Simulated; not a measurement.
# Re: settings compared

Launch command:

```bash
dft run input.yaml --threads 1 --pin off --max-ram 2560MiB --backend cpu --events-out ev --progress --plain --runs-dir out
```

input.yaml:

```yaml
crystal:
  lattice:
    - [2.57864442, 0.0, 0.0]
    - [-2.57864442, 4.46634806, 0.0]
    - [0.0, 0.0, 4.12321568]
  atoms:
    - { symbol: Re, position: [0.33333, 0.333335, 0.25] }
    - { symbol: Re, position: [0.33333, 0.833335, 0.25] }
    - { symbol: Re, position: [0.66666, 0.166665, 0.75] }
    - { symbol: Re, position: [0.66666, 0.666665, 0.75] }
  symmetry: { tolerance: 0.0003 }
kpoints:
  mp_grid: { grid: [8, 4, 5], shift: [0, 0, 0] }
magnetization:
  spin_polarized: false
scf:
  occupations: { method: cold, width: 0.1234 }
hamiltonian:
  pseudopotentials: { kind: paw }
  xc: r2scan
basis:
  ecutwfc: 500
output:
  forces: true
  stress: true
  eigenvalues: true
  write_density: true
  write_potential: true
  elf: true
  volumetric_format: npy
```

Origin of the cell: a database entry, scaled a little.

Output of this run (shortened):

```
Pseudopotentials: kind: paw
Pseudopotential: Re, paw, valence charge 15, recommended cutoff 500 eV (meta_gga), Re.paw
Functional definition: r2SCAN
  exchange = r2scan_x(k0 = k0, k1 = k1, a1 = a1)
  correlation = r2scan_c
Crystal: 4 atoms, lattice volume = 47.488 Å³
Basis set: ecut = 500 eV, 1195 PW (Γ), exchange–correlation on 80×160×128 points (64 copies of the dense FFT grid, shifted against one another)
Bands: 36, of which v1, the nominal top of the filled ones, is band 30 counted from 1 (29 counted from 0)
Symmetry: 16 space group operations
Space group: P63/mmc (ITA 194), of the structure as read, at distance tolerance 1.1e-3 Å
k-points: 39 of 160
[… 3 lines left out …]
Initial density: superposition of atomic densities (neutral atoms: chi_scale 0, normalization atom), corrected by the library's trained network
Functional: x = r2scan, c = r2scan; τ floored in thin density (d = 2e-4 eV/Å³)
SCF iter   1: F=—  HF=-43519.180948 eV  Δρ=1.00e-2  dr2=1.97e-2  dr2_τ=7.12e-1
SCF iter   2: F=—  HF=-43519.398419 eV  S|Δr|=    0.00e0  Δρ=6.12e-3  dr2=6.86e-3  dr2_τ=9.24e-4
SCF iter   3: F=—  HF=-43519.404879 eV  S|Δr|=    0.00e0  Δρ=7.65e-4  dr2=1.24e-4  dr2_τ=7.41e-5  defer=2
SCF iter   4: F=—  HF=-43519.405011 eV  S|Δr|=    0.00e0  Δρ=2.12e-4  dr2=7.83e-6  dr2_τ=2.12e-6  defer=2
SCF iter   5: F=—  HF=-43519.405017 eV  S|Δr|=    0.00e0  Δρ=3.34e-5  dr2=3.22e-7  dr2_τ=7.20e-8  defer=2
SCF iter   6: F=-43519.405017 eV  HF=-43519.405017 eV  S|Δr|=    0.00e0  Δρ=8.72e-6  dr2=1.18e-8  dr2_τ=9.03e-9
SCF 1 converged in 6 iterations: F = -43519.405017 eV  dr2 = 1.18e-8
SCF converged after 6 iterations
Stability not checked: this state was not tested for a lower state beside it, because cold or Methfessel-Paxton smearing, or corrected tetrahedra, fill the levels in a way that the test cannot read (fill_not_monotonic; […]
Free energy (F): -43519.405017 eV
Harris-Foulkes:  -43519.405017 eV  (|F-HF|=2.37e-8)
Internal energy: -43519.399080 eV  (E = F + TS)
E sigma→0 (E₀):  -43519.403038 eV
Entropy (-TS):   -0.005937 eV (-1.484 meV/atom)
Fermi energy:    30.425158 eV
--- Per-component energies (eV) ---
  E_band       = 24.677452
  E_kinetic    = 2236.235143
  E_local      = -2321.361282  (includes V_loc(G=0)·N_el)
  E_nonlocal   = 198.312229
  E_hartree    = 903.854583
  E_xc         = -1569.640393
  E_vxc        = -1394.072160  (∫ρ·V_xc dr)
  E_paw        = -34761.723672  (= ΣΔE_a)
  E_vpaw       = -575.098471  (= ΣTr[D̂ρ^β])
  E_aug_tail   = -0.000133  (compensation charges beyond the density's cutoff)
  E_vtau       = 72.953755  (kinetic-family band-sum trace: ∫τ·v_τ [+ j·A + Jᵃ·Aᵃ] dr)
  E_ewald      = -8203.192073
  E_core_change = -1.883482  (= ΣΔE_core)
  E_smearing   = -0.005937  (= −TS)
  Σ components = -43519.405017   (vs F -43519.405017, Δ=0.00e0)
--- Forces (eV/Å), atoms counted from 1 ---
  atom   1  Re     0.000000    -0.000073     0.000000
  atom   2  Re     0.000000    -0.000073     0.000000
  atom   3  Re     0.000000     0.000073    -0.000000
  atom   4  Re     0.000000     0.000073    -0.000000
  max |Σ_I F_I| component: 6.94e-18 eV/Å
--- Stress (GPa, compression-positive) ---
      127.174834       0.000000       0.000000
       -0.000000     127.175101       0.000000
        0.000000       0.000000     138.138548
  P = ⅓ Tr σ = 130.8295 GPa (1308.295 kbar)
```

The same input was run again with these changes:

1. `scf.mixing.algorithm` default → anderson; `scf.mixing.beta` default → 0.2
2. `accuracy` default → low; `scf.initial_density.chi_scale` default → 0.0
3. `scf.convergence.dr2_threshold` default → 1.0e-05
4. `scf.mixing` default → { algorithm: anderson, beta: 1.5, ndim: 1, preconditioner: none }; `scf.max_iter` default → 60

```tsv
run	end	SCF iterations	P (GPa)	max force component (eV/Å)	moment (μB)	ΔE(σ→0) (meV/atom)
base	converged	6	130.83	0.000	–	0
1	converged	10	130.83	0.000	–	0.00
2	converged	6	130.83	0.000	–	0.00
3	converged	5	130.83	0.000	–	0.00
4	input refused	0	–	–	–	–
```

Energies are compared only where functional, datasets, charge and starting cell are the same.

Caveats of the base run: no moments, though an odd count or open d shells may carry them; no spin-orbit coupling, though heavy elements are present; the k mesh is coarse if the cell is a metal.

Run 3: the SCF threshold is loose for forces.

The base run ran for 4.2 s on 1 thread of AMD EPYC 9R45 96-Core Processor (Zen 5), with other jobs on the host, peak memory 0.49 GiB, from the program's own first density.
